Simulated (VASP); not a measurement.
The system is B5W2.

```xyz
7
Lattice="1.5055 0.8692 6.9767 -1.5055 0.8692 6.9767 0.0000 -1.7384 6.9767" Properties=species:S:1:pos:R:3 pbc="T T T"
W     0.0000    0.0000   19.3603
W     0.0000    0.0000    1.5698
B     0.0000    0.0000   10.4650
B     0.0000    0.0000   13.9603
B     0.0000    0.0000    6.9697
B     0.0000    0.0000   17.0370
B     0.0000    0.0000    3.8930
```

| Property | Result |
| --- | --- |
| Program | VASP 6.6.1 |
| Task | relaxation of cell and atoms |
| Functional | PBE |
| Potentials or basis | VASP PAW PBE potentials, release 64 (W, B) |
| Cutoff | 900 eV |
| k mesh | 7 × 7 × 7 |
| Occupations | fermi-dirac, width 0.05 eV |
| Spin | no spin polarisation |

At the start: pressure 28.0 GPa; volume 7.83 Å³/atom.

How do energy, volume and symmetry change on relaxing?

Over 10 steps the energy falls by 54.7 meV/atom and the volume is 8.43 Å³/atom (+7.7 %); space group R-3m (No. 166, to 0.05 Å).

Step by step:
| step | energy change (eV) | largest force (eV/Å) | pressure (GPa) | volume (Å³) |
| --- | --- | --- | --- | --- |
| 1 | 0.0000 | 0.4659 | 28.00 | 54.78 |
| 2 | 0.3691 | 0.1673 | -29.60 | 66.35 |
| 3 | -0.3659 | 0.3011 | -1.25 | 59.24 |
| 4 | -0.3662 | 0.3046 | -0.57 | 59.11 |
| 5 | -0.3661 | 0.3069 | -0.08 | 59.02 |
| 6 | -0.3790 | 0.1743 | 0.36 | 58.95 |
| 7 | -0.3809 | 0.1007 | 0.65 | 58.90 |
| 8 | -0.3824 | 0.0404 | -0.82 | 59.17 |
| 9 | -0.3824 | 0.0481 | -0.63 | 59.14 |
| 10 | -0.3831 | 0.0166 | 0.19 | 58.99 |

Final structure:
```
W B
1.0
     1.54677    0.89303    7.11728
    -1.54677    0.89303    7.11728
     0.00000   -1.78606    7.11728
W B
2 5
Direct
  0.92371 0.92371 0.92371
  0.07629 0.07629 0.07629
  0.50000 0.50000 0.50000
  0.66891 0.66891 0.66891
  0.33109 0.33109 0.33109
  0.81480 0.81480 0.81480
  0.18520 0.18520 0.18520
```

Timing: the PBE cell relaxation behind this (7 atoms in its input) took 28 min of wall time on one MPI rank of AMD EPYC 9R45 (Zen 5). Command: `mpirun -np 1 vasp_std > vasp.out`. The host was shared, so the time is rough.
